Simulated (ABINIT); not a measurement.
HfS2:

```xyz
3
Lattice="3.6397 0.0000 0.0000 -1.8198 3.1520 0.0000 0.0000 0.0000 6.0556" Properties=species:S:1:pos:R:3 pbc="T T T"
Hf    0.0000    0.0000    0.0000
S     0.0000    2.1014    1.4294
S     1.8198    1.0507    4.6262
```

The cell is a database's computed one.

Base run:

```yaml
Program: ABINIT 10.8.3 (patched build)
Functional: BLYP
Potentials_or_basis: JTH PAW PBE v2.0
Cutoff: 653 eV
k_mesh: 8 × 8 × 5
Occupations: fermi-dirac, width 0.05 eV
Spin: no spin polarisation
```

Its results: band gap on the k mesh 1.25 eV, indirect (least direct gap 1.94 eV); pressure 5.3 GPa; largest force 0.385 eV/Å.

**Question.** After a change of settings the same cell gave: band gap on the k mesh 1.21 eV, indirect (least direct gap 1.92 eV); pressure 1.3 GPa; largest force 0.144 eV/Å. Which change was it?
A. functional from BLYP to PBEsol
B. functional from BLYP to WC
C. functional from BLYP to PW91
D. functional from BLYP to LDA

**Answer.** C.

PW91 binds more tightly than BLYP, so the same cell stands under less pressure.

Caveats: the PAW data sets were made with another functional, which shifts forces and pressure a little; spin-orbit coupling is left out, which moves the levels of the heavy elements; an odd mesh through Γ misses points on the zone boundary, where band edges often lie; this functional lacks dispersion, which binds the layers, so the pressure and a relaxed spacing across them are unreliable.

Runs at the PBE level aren't shown here.

Timing: 8 timed runs behind this (inputs of 3 atoms) took 55 to 64 s of wall time each (median 58 s), on one thread of Arm Neoverse V2. Among them: LDA single point, 55 s; BLYP single point, 56 s; WC single point, 58 s; PW91 single point, 61 s; PBEsol single point, 64 s. Launch command: `abinit run.abi > log 2>&1`. Each time covers all that its run computed. The hosts were shared with other jobs.
